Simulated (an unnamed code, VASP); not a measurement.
**Two plane-wave programs on HgS**

```
CELL_PARAMETERS angstrom
0.00000 2.92585 2.92585
2.92585 0.00000 2.92585
2.92585 2.92585 0.00000
ATOMIC_POSITIONS crystal
Hg 0.00000 0.00000 0.00000
S 0.75000 0.75000 0.75000
```

Measurements of this composition are mostly on another form, of space group No. 152.

Alike in both runs: task band structure; functional LDA; k mesh 6 × 6 × 6; occupations fermi-dirac, width 0.05 eV; spin-orbit coupling, no magnetisation.

|  | VASP | unnamed code |
| --- | --- | --- |
| version | VASP 6.6.1 | unnamed code |
| potentials or method | VASP PAW LDA potentials, release 64 (Hg, S) | unnamed-code PAW |
| plane-wave cutoff (eV) | 520 | 420 |
| valence electrons in the cell | 18 | 26 |

The unnamed code gave:

* gap on the k mesh at the Fermi level (eV): 0.11
* least direct gap on the mesh (eV): 0.11
* gap along the band path (eV): 0.04
* pressure (GPa): -2.0

Q: What did VASP give for the same quantities?

A: gap on the k mesh at the Fermi level (eV): 0.11; least direct gap on the mesh (eV): 0.11; gap along the band path (eV): 0.06; pressure (GPa): -1.2.

The two sets of potentials don't hold the same shells in valence.

Caveats: the k mesh misses the band edges, so the gap on the mesh is wider than the one along the path (unnamed code); the PAW data sets come from PBE, with cores solved anew for the run's functional, which leaves a small shift of forces and pressure (unnamed code).

How long it took:

|  | VASP | unnamed code |
| --- | --- | --- |
| wall time | not given | 19 s |
| run on | 1 core | 2 threads |
| processor | Intel Xeon Platinum 8259CL (Skylake/Cascade Lake) | Intel Xeon at 2.5 GHz (Skylake/Cascade Lake) |
| launch command | `mpirun -np 1 vasp_ncl > vasp.out` | `dft run input.yaml --threads 2 --pin off --max-ram 5632MiB --backend cpu --events-out ev --progress --plain --runs-dir out` |

Each run was timed once on a host shared with other jobs, which can slow it. A run may also have computed things that aren't shown. The unnamed code was a development build.
